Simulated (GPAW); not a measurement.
Crystal: CsAu.

```
Au Cs
1.0
     4.25800    0.00000    0.00000
     0.00000    4.25800    0.00000
     0.00000    0.00000    4.25800
Au Cs
1 1
Direct
  0.00000 0.00000 0.00000
  0.50000 0.50000 0.50000
```

Base run:

* Program: GPAW 26.7.0
* Functional: PBEsol
* Potentials or basis: PAW data sets generated in the run's folder for this functional
* Cutoff: 600 eV
* Basis: pw
* k mesh: 6 × 6 × 6
* Occupations: fermi-dirac, width 0.05 eV
* Spin: no spin polarisation
* Hubbard terms: Au d U = 8 eV

Its results: band gap on the k mesh 0.22 eV, indirect (least direct gap 0.89 eV); pressure -0.1 GPa.

Task: The run is repeated on the same cell with these changes: hubbard terms from Au d U = 8 eV to Au d U = 2 eV. What comes out?

Result: Band gap on the k mesh 0.67 eV, indirect (least direct gap 1.31 eV); pressure -0.6 GPa.

Caveats: with these Cu and Au data sets, volumes or pressures lay over 1.5 % or 2 GPa off other programs in two to four cells of ten; spin-orbit coupling is left out, which moves the levels of the heavy elements; the U is typed as a test and isn't derived for this compound.

Of two timed runs behind this (PBEsol+U band structure; inputs of 2 atoms), the shorter took 90 s of wall time and the longer 95 s, on one thread of Arm Neoverse V1. The hosts were shared with other jobs, which can slow a run.
